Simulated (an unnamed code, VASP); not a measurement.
Fe2Ge: VASP beside the unnamed code

```
Ge Fe
1.0
     4.07864    0.00000    0.00000
    -2.03932    3.53220    0.00000
     0.00000    0.00000    2.57285
Ge Fe
1 2
Direct
  0.00000 0.00000 0.00000
  0.33333 0.66667 0.50000
  0.66667 0.33333 0.50000
```

Change from the starting cell: volume scaled by 0.94.

Alike in both runs: task single point; functional PBE; k mesh 7 × 7 × 10; occupations fermi-dirac, width 0.05 eV; collinear spin, ferromagnetic start.

|  | VASP | unnamed code |
| --- | --- | --- |
| version | VASP 6.6.1 | unnamed code |
| potentials or method | VASP PAW PBE potentials, release 64 (Ge_d, Fe) | unnamed-code PAW |
| plane-wave cutoff (eV) | 520 | 420 |
| valence electrons in the cell | 30 | 46 |

The unnamed code gave:

| Quantity | Value |
| --- | --- |
| gap on the k mesh at the Fermi level (eV) | none |
| pressure (GPa) | 7.9 |
| largest component of the traceless stress (GPa) | 0.36 |
| net moment per atom (μB) | 1.54 |
| size of the moment on the site where the two differ most (μB) | 2.25 |

**Question.** What did VASP give for the same quantities?

**Answer.** gap on the k mesh at the Fermi level (eV): none; pressure (GPa): 7.9; largest component of the traceless stress (GPa): 0.46; net moment per atom (μB): 1.54; size of the moment on the site where the two differ most (μB): 2.28.

Site moments also hang on the region over which each program counts them. A gap of «none» marks a metal or a gap that the smearing closes. The two sets of potentials don't hold the same shells in valence.

How long it took:

- unnamed code: 12 s of wall time on 2 threads of an Intel Xeon at 2.5 GHz (Skylake/Cascade Lake), started by `dft run input.yaml --threads 2 --pin off --max-ram 5120MiB --backend cpu --events-out ev --progress --plain --runs-dir out`.

Each run was timed once on a shared host, so it is rough. A run may also have computed things that aren't shown. The unnamed code was a development build.
